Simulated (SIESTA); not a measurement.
## CuO (Tenorite) under changes of volume

One of the cells (10.163 Å³/atom); the others are scaled copies at fixed shape and fractional positions:

```
Cu O
1.0
     2.34465   -1.71340    0.00000
     2.34465    1.71340    0.00000
    -0.86055    0.00000    5.05944
Cu O
2 2
Direct
  0.49680 0.00320 0.50000
  0.00320 0.49680 0.00000
  0.40560 0.57140 0.75370
  0.57140 0.40560 0.25370
```

| Property | Result |
| --- | --- |
| Program | SIESTA 5.4.2 |
| Functional | PBEsol |
| Potentials or basis | PseudoDojo 0.4 standard (PBEsol files) |
| Basis | DZP (energy shift 0.003 Ry; two zetas on semicore shells) |
| Grid cutoff | 800 Ry |
| Energy shift | 0.003 Ry |
| k mesh | 10 × 10 × 5 |
| Occupations | fermi-dirac, width 0.05 eV |
| Spin | no spin polarisation |

| volume (Å³/atom) | energy over the lowest point (meV/atom) | pressure (GPa) | largest force (eV/Å) |
| --- | --- | --- | --- |
| 9.553 | ? | ? | ? |
| 9.756 | 5.88 | 6.5 | 0.917 |
| 9.959 | 0.41 | 2.3 | 0.849 |
| 10.163 | 0.00 | -1.5 | 0.783 |
| 10.366 | 3.98 | -4.7 | 0.720 |
| 10.569 | 11.88 | -7.7 | 0.700 |
| 10.772 | 23.36 | -10.3 | 0.690 |

Task: What does the run at 9.553 Å³/atom give?

Result: Energy over the lowest point 16.94 meV/atom; pressure 11.1 GPa; largest force 0.994 eV/Å.

Worked out: A Birch-Murnaghan fit of order 3 (a polynomial in V^(-2/3)) to the other rows has its minimum at 10.08 Å³/atom with B0 = V·E''(V) = 182 GPa and B' = 4.7 at fixed shape and positions, which overstates the stiffness. It gives 16.90 meV/atom at 9.553 Å³/atom, against the run's 16.94, and -dE/dV = 11.1 GPa, against 11.1.

Energies are extrapolated to zero smearing.

Caveats: short orbitals over semicore shells can move pressures by several GPa; the basis of atomic orbitals isn't converged, which shifts pressures, moduli and gaps; the run has no spin polarisation.

Timing: 7 timed runs behind this (PBEsol single point; inputs of 4 atoms) took 56 to 65 s of wall time each (median 62 s), on one thread of Arm Neoverse V1. Launch command of the longest: `siesta < CuO.fdf > CuO.out 2>&1`. The hosts were shared with other jobs, which can slow a run.
